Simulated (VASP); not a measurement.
TbCu:

```
CELL_PARAMETERS angstrom
3.45551 0.00000 0.00000
0.00000 3.45551 0.00000
0.00000 0.00000 3.45551
ATOMIC_POSITIONS crystal
Tb 0.50000 0.50000 0.50000
Cu 0.00000 0.00000 0.00000
```

The cell comes from a database or a generator and needn't be the stable form of this composition.

Base run:

* Program: VASP 6.6.1
* Functional: PBE
* Potentials or basis: VASP PAW PBE potentials, release 64 (Tb, Cu)
* Cutoff: 520 eV
* k mesh: 6 × 6 × 6
* Occupations: fermi-dirac, width 0.05 eV
* Spin: collinear spin, ferromagnetic start
* Starting moments: [6.0, 0.6] μB
* Hubbard terms: Cu d U = 6 eV, Tb f U = 6 eV

Its results: band gap on the k mesh none (metal or under the smearing width); pressure 2.4 GPa; net moment 6.16 μB per cell; site moments Tb +5.96; Cu -0.01 μB.

**Question.** After a change of settings the same cell gave: band gap on the k mesh none (metal or under the smearing width); pressure 4.0 GPa; net moment 6.24 μB per cell; site moments Tb +6.01; Cu -0.01 μB. Which change was it?
A. hubbard terms from Cu d U = 6 eV, Tb f U = 6 eV to Cu d U = 2 eV, Tb f U = 2 eV
B. hubbard terms from Cu d U = 6 eV, Tb f U = 6 eV to none
C. hubbard terms from Cu d U = 6 eV, Tb f U = 6 eV to Cu d U = 8 eV, Tb f U = 8 eV

**Answer.** C.

Caveats: the magnetic or orbital state may not be the lowest; spin-orbit coupling is left out, which moves the levels of the heavy elements.

Wall-clock times with 2 atoms in the input: PBE single point, 3.8 min; PBE+U single point (5 runs), 6.1 to 10 min each. They ran on one MPI rank of AMD EPYC 7571. Launch command: `mpirun -np 1 vasp_std > vasp.out`. The times give a sense of scale, and aren't a controlled comparison. The hosts were shared with other jobs.
